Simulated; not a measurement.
# ZnNi: enthalpy against pressure

ZnNi, P4/mmm, a = 2.669 Å, c = 3.221 Å. The structure is a COD entry; whether it is the stable form wasn't checked. The program: PBEsol, PAW, 420 eV, Γ-centred 16×16×14 mesh on 2 atoms, Gaussian smearing 0.10 eV; no spin polarisation. Cell and atoms are relaxed at each pressure, and no other structure is tried, so the rows at high pressure may lie past a change of phase. y is the enthalpy over the state at zero pressure; there V0 = 11.468 Å³/atom. The pressures are the targets, met within 0.05 GPa.

```tsv
P (GPa)	y (eV/atom)
-2.0	-0.1440
0.0	0.0000
2.0	0.1423
5.0	?
10.0	0.6968
20.0	1.3624
40.0	2.6232
```

**Question.** Fit y = c1 P + c2 P² + c3 P³ to the other rows, say what c1 and c2 mean, and predict the missing value.

**Answer.** Least squares on the rows shown. y = 0.071491 P − 0.00018967 P² + 1.0476×10⁻⁶ P³. Since dH/dP = V, c1 is V0: 0.071491 eV/GPa × 160.2 = 11.453 Å³ against 11.468; c2 = −V0/(2B0) gives B0 = 188 GPa, where a Birch–Murnaghan fit to the volumes of the same runs (not shown) gives 172 GPa: a cubic over this range folds the higher terms into c2. At P = 5.0 the fit asked for gives 0.3528 eV/atom. The run gave 0.3529 eV/atom, so the fit is 0.0001 eV/atom too low, within the rms miss on the fitted rows (0.0001 eV/atom).

Timing: 7 of the runs behind this (inputs of 2 atoms) took 28 to 35 s of wall time each (median 34 s), on one thread of Arm Neoverse V2. For example: PBEsol cell relaxation, 35 s. Launch command: `dft run input.yaml --threads 1 --pin off --max-ram 2560MiB --backend cpu --events-out ev --progress --plain --runs-dir out`. The hosts were shared with other jobs. The program was a development build.
